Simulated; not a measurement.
# MnGaGe (P4/nmm): equation of state

The task here is to estimate one member of a computed series from the others.

Method: DFT PBE, scalar-relativistic, plane waves, PAW.

**Starting point**

The structure is tetragonal, space group P4/nmm (No. 129). Conventional cell: a = 3.939 Å, b = 3.939 Å, c = 5.895 Å, α = 90.00°, β = 90.00°, γ = 90.00°. Mn (site symmetry -4m2) has 4 Ge at 2.57 Å and 4 Ga at 2.63 Å and 4 Mn at 2.79 Å as nearest neighbours. Ga (site symmetry 4mm) is surrounded by 5 Ge at 2.51 to 2.79 Å and 4 Mn at 2.63 Å. Around Ge (site symmetry 4mm) lie 5 Ga at 2.51 to 2.79 Å and 4 Mn at 2.57 Å.

As a file:

```
CELL_PARAMETERS angstrom
3.93871 0.00000 0.00000
0.00000 3.93871 0.00000
0.00000 0.00000 5.89526
ATOMIC_POSITIONS crystal
Mn 0.00000 0.00000 0.00000
Mn 0.50000 0.50000 0.00000
Ga 0.00000 0.50000 0.70444
Ga 0.50000 0.00000 0.29556
Ge 0.00000 0.50000 0.27933
Ge 0.50000 0.00000 0.72067
```

An earlier run at PBE left this cell at 15.243 Å³/atom and 0.01 GPa (10×10×8 mesh).

Volume factors to run: 0.980, 1.020, 0.960, 1.040.

Set-up of the first run:

input.yaml reads:

```yaml
crystal:
  lattice:
    - [3.9122747249, 0.0, 0.0]
    - [0.0, 3.9122747249, 0.0]
    - [0.0, 0.0, 5.8556901922]
  atoms:
    - { symbol: Mn, position: [0.0, 0.0, 0.0], spin: 2.36 }
    - { symbol: Mn, position: [0.5, 0.5, 0.0], spin: 2.36 }
    - { symbol: Ga, position: [0.0, 0.5, 0.7044418829] }
    - { symbol: Ga, position: [0.5, 0.0, 0.2955581171] }
    - { symbol: Ge, position: [0.0, 0.5, 0.2793297772] }
    - { symbol: Ge, position: [0.5, 0.0, 0.7206702228] }
basis:
  ecutwfc: 420
  ecutrho_ratio: 4
kpoints:
  mp_grid: { grid: [10, 10, 8] }
hamiltonian:
  xc: pbe
scf:
  occupations: { method: gaussian, width: 0.05 }
output:
  forces: true
  stress: true
  eigenvalues: true
  populations: true
magnetization:
  spin_polarized: true
relax:
  f_tol: 0.01
  max_steps: 40
  cell: { stress_tol: 0.1, fix: [volume] }
```

Started as:

```bash
$ dft run input.yaml --threads 2 --pin off --max-ram 5120MiB --backend cpu --events-out ev --progress --plain --runs-dir out
```

Steps of the session up to this table: At 0.980 of the relaxed volume; Scaling the volume by 1.020; At 0.960 of the relaxed volume; Volume × 1.040.

One of the session's tables, all rows but one given; the rest of the session is left out.

It belongs to the step «Energy and pressure against volume». 

| volume (Å³/atom) | energy (meV/atom) | pressure (GPa) | moment of atom 1 (μB) |
| --- | --- | --- | --- |
| 14.633 | 7.56 | 4.02 | 1.82 |
| 14.938 | ? | ? | ? |
| 15.243 | 0.00 | 0.01 | 2.14 |
| 15.547 | 1.82 | -1.83 | 2.22 |
| 15.852 | 6.70 | -3.36 | 2.31 |

**Question.** Estimate the row for volume (Å³/atom) = 14.938.

Worked estimate for «energy (meV/atom)». A straight line through the neighbours (14.633, 7.56) and (15.243, 0.00) gives 7.56 + (0.00 − 7.56) × (14.938 − 14.633) / (15.243 − 14.633) = 3.78; a parabola fitted to 3 rows on both sides gives 1.91.

The run gave: energy (meV/atom): 2.11; pressure (GPa): 2.08; moment of atom 1 (μB): 2.04. In «energy (meV/atom)» the line misses by +1.67 and the parabola by -0.20.

Caveats from the session: Warnings in the runs' records: negative readings unjudged, stability check not made.

Timing: 5 of the runs behind this (inputs of 6 atoms) took 2.7 to 2.9 min of wall time each (median 2.8 min), on 2 threads of Intel Xeon Platinum 8375C (Ice Lake). The hosts were shared with other jobs. The program was a development build.
